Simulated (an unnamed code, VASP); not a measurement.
# Two plane-wave programs on Sr3SnO

```
CELL_PARAMETERS angstrom
5.18738 0.00000 0.00000
0.00000 5.18738 0.00000
0.00000 0.00000 5.18738
ATOMIC_POSITIONS crystal
Sn 0.00000 0.00000 0.00000
Sr 0.50000 0.50000 0.00000
Sr 0.50000 0.00000 0.50000
Sr 0.00000 0.50000 0.50000
O 0.50000 0.50000 0.50000
```

Alike in both runs: task single point; functional PBE; k mesh 5 × 5 × 5; occupations fermi-dirac, width 0.05 eV; no spin polarisation.

|  | VASP | unnamed code |
| --- | --- | --- |
| version | VASP 6.6.1 | unnamed code |
| potentials or method | VASP PAW PBE potentials, release 64 (Sn_d, Sr_sv, O) | unnamed-code PAW earlier set |
| plane-wave cutoff (eV) | 520 | 930 |
| valence electrons in the cell | 50 | 58 |

The unnamed code gave:

* gap on the k mesh at the Fermi level (eV): none
* pressure (GPa): -0.4

What did VASP give for the same quantities?

gap on the k mesh at the Fermi level (eV): none; pressure (GPa): -0.2.

A gap of «none» marks a metal or a gap that the smearing closes. The two sets of potentials don't hold the same shells in valence.

Time and hardware:

- unnamed code: 37 s of wall time on 2 threads of an AMD EPYC 7571, started by `dft run input.yaml --threads 2 --pin off --max-ram 5120MiB --backend cpu --events-out ev --progress --plain --runs-dir out`.

Each run was timed once on a shared host, so it is rough. A run may also have computed things that aren't shown. The unnamed code was a development build. These times show the scale of the cost.
